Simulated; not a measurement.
# GaPO4: field gradients at two levels of theory

Cell: a refined structure from the COD, ions relaxed with PBE at fixed cell.

Space group P3_121 (No. 152); a = 4.8730, c = 11.0320 Å, γ = 120.00°.

```csv
site,Wyckoff,site symmetry,x,y,z
Ga,3a,.2.,0.4515,0.0000,0.3333
P,3b,.2.,0.4508,0.0000,0.8333
O7,6c,1,0.4039,0.3275,0.3894
O13,6c,1,0.4023,0.2802,0.8683
```

One atom of each set is listed.

First run. Level of theory: DFT, PBE, plane waves and PAW, scalar-relativistic, 420 eV cutoff, Γ-centred 5×5×2 k-points, Fermi–Dirac smearing 0.02 eV.

| site | V_zz (10²¹ V/m²) | η |
| --- | --- | --- |
| Ga | 2.65 | 0.66 |
| P | -0.23 | 0.90 |
| O7 | 11.47 | 0.48 |
| O13 | 11.25 | 0.40 |

Second run. The same atoms and settings, except that the functional is r2SCAN and the cutoff is 500 eV.

(1) Given the first result, estimate the second.

## Answers

(1) 

```json
{"site": "Ga", "V_zz": "2.65", "η": "0.67", "change of V_zz": "0.00"}
{"site": "P", "V_zz": "-0.26", "η": "0.60", "change of V_zz": "-0.03"}
{"site": "O7", "V_zz": "11.50", "η": "0.47", "change of V_zz": "+0.03"}
{"site": "O13", "V_zz": "11.29", "η": "0.39", "change of V_zz": "+0.04"}
```

The largest change of V_zz is on O13, from 11.25 to 11.29. Where |V_zz| stays above 0.1, η moves most on P, from 0.90 to 0.60.

For the second run: The largest force is 0.5 eV/Å, so the atoms aren't at the calculated equilibrium and relaxing them would move these values.

Of two timed runs behind this (inputs of 18 atoms), the shorter took 51 s of wall time and the longer 1.8 min, on one thread of Intel Xeon Platinum 8488C (Sapphire Rapids). Launch command: `dft run input.yaml --threads 1 --pin off --max-ram 2560MiB --backend cpu --events-out ev --progress --plain --runs-dir out`. The hosts were shared, and the program was a development build.
